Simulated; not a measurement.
## Telling polymorphs of TiZn2O4 apart by ⁶⁷Zn

The numbers come from a DFT calculation (PBE, plane waves and PAW, scalar-relativistic, 420 eV cutoff). Q(⁶⁷Zn) = 122.0 mb, I = 5/2. The cells come from the Materials Project (computed, not necessarily observed phases), with the atoms as given. Spin–orbit coupling is left out.

Q: A calculated ⁶⁷Zn parameter set reads: |C_Q| = 2.08 MHz, η = 0.04 (share 50 %); |C_Q| = 4.18 MHz, η = 0.68 (share 50 %). Which structure does it belong to?
A.
TiZn2O4
```cif
data_TiZn2O4
_symmetry_space_group_name_H-M 'P4_322'
_symmetry_Int_Tables_number 95
_cell_length_a 6.0850
_cell_length_b 6.0850
_cell_length_c 8.4702
_cell_angle_alpha 90.000
_cell_angle_beta 90.000
_cell_angle_gamma 90.000
loop_
_atom_site_label
_atom_site_type_symbol
_atom_site_symmetry_multiplicity
_atom_site_Wyckoff_symbol
_atom_site_fract_x
_atom_site_fract_y
_atom_site_fract_z
Ti Ti 4 b 0.2386 0.5000 0.2500
Zn5 Zn 4 a 0.0000 0.2432 0.0000
Zn7 Zn 4 c 0.2538 0.2538 0.6250
O13 O 8 d 0.5158 0.7337 0.7331
O15 O 8 d 0.7343 0.9744 0.4986
```
B.
TiZn2O4
Space group Imma (No. 74); a = 5.9719, b = 6.0238, c = 8.7409 Å.

| site | Wyckoff | site symmetry | x | y | z |
| --- | --- | --- | --- | --- | --- |
| Ti | 4b | 2/m.. | 0.0000 | 0.5000 | 0.5000 |
| Zn3 | 4e | mm2 | 0.0000 | 0.2500 | 0.1390 |
| Zn4 | 4d | .2/m. | 0.2500 | 0.7500 | 0.2500 |
| O7 | 8h | m.. | 0.0000 | 0.5137 | 0.2753 |
| O9 | 8i | .m. | 0.7770 | 0.7500 | 0.5041 |
C.
TiZn2O4
Space group P4_122 (No. 91); a = 6.0760, c = 8.5156 Å.

```csv
site,Wyckoff,site symmetry,x,y,z
Ti,4b,.2.,0.5000,0.2393,0.0000
Zn5,4c,..2,0.2528,0.2528,0.3750
Zn9,4a,.2.,0.0000,0.2449,0.0000
O13,8d,1,0.9739,0.7343,0.2493
O21,8d,1,0.5142,0.2663,0.2320
```

A: A. TiZn2O4 in P4_322 gives |C_Q| = 2.08 MHz, η = 0.04 (share 50 %); |C_Q| = 4.18 MHz, η = 0.68 (share 50 %); there Zn has 4 O at 2.00 Å or 6 O at 2.09–2.19 Å. TiZn2O4 in P4_122 gives |C_Q| = 1.74 MHz, η = 0.24 (share 50 %); |C_Q| = 4.38 MHz, η = 0.45 (share 50 %); there Zn has 4 O at 2.00 Å or 6 O at 2.09–2.19 Å. TiZn2O4 in Imma gives |C_Q| = 4.50 MHz, η = 0.39 (share 50 %); |C_Q| = 15.7 MHz, η = 0.12 (share 50 %); there Zn has 4 O at 1.99–2.03 Å or 6 O at 2.07–2.23 Å.

Run times: 3 timed runs behind this (inputs of 14 to 28 atoms) took 58 s to 2.4 min of wall time each, on one thread of various Arm Neoverse processors. Launch command: `dft run input.yaml --threads 1 --pin off --max-ram 2560MiB --backend cpu --events-out ev --progress --plain --runs-dir out`. The hosts were shared with other jobs. The program was a development build.
